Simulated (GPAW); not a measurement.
CuO (Tenorite):

```
Cu O
1.0
     2.34465   -1.71340    0.00000
     2.34465    1.71340    0.00000
    -0.86055    0.00000    5.05944
Cu O
2 2
Direct
  0.49680 0.00320 0.50000
  0.00320 0.49680 0.00000
  0.40560 0.57140 0.75370
  0.57140 0.40560 0.25370
```

Program: GPAW 26.7.0. Alike in all runs: no spin polarisation; cell as given; smearing fermi-dirac 0.05 eV.

**Question.** Order these runs on this cell by their pressure, lowest first.
A. level r2SCAN; potentials or basis GPAW PAW data sets (gpaw-data 1.2.1), pw; k mesh 8 × 8 × 4; cutoff (eV) 600; maxiter 120; convergence default; mesh quality not flagged
B. level LDA+U; potentials or basis the program's PAW data sets (release 1.2.1) made for this functional, pw; U Cu d U = 4.5 eV; k mesh 8 × 8 × 4; cutoff (eV) 600; maxiter 120; convergence default; mesh quality not flagged
C. level LDA; potentials or basis the program's PAW data sets (release 1.2.1) made for this functional, pw; k mesh 6 × 6 × 4; cutoff (eV) 800; maxiter 150; band path GYFLI,I1ZF1,YX1,XGN,MG; band points 60; mesh quality coarse
D. level PBEsol; potentials or basis PAW data sets generated in the run's folder for this functional, pw; k mesh 6 × 6 × 4; cutoff (eV) 800; maxiter 150; band path GYFLI,I1ZF1,YX1,XGN,MG; band points 60; mesh quality coarse

**Answer.** B (-13.1 GPa), C (-8.0 GPa), A (-3.0 GPa), D (-0.1 GPa).

Caveats: some runs use coarse meshes; with this Cu data set, volumes or pressures lay over 1.5 % or 2 GPa off other programs in two to four cells of ten; the run has no spin polarisation; the cutoff is short for stress and forces, so pressures can be off by a GPa or more (some runs); the PAW data sets were made with another functional, which shifts forces and pressure a little (some runs); U without spin polarisation on a metal has little footing (some runs).

Not every run made on this cell is shown here.

Wall time of the runs with 4 atoms in the input: PBEsol band structure, 2.2 min; LDA band structure, 2.3 min; LDA+U single point, 2.5 min; r2SCAN single point, 6 min. They ran on one thread of Arm Neoverse V1 or Arm Neoverse V2. This isn't a like-for-like benchmark. The hosts were shared with other jobs, which can slow a run.
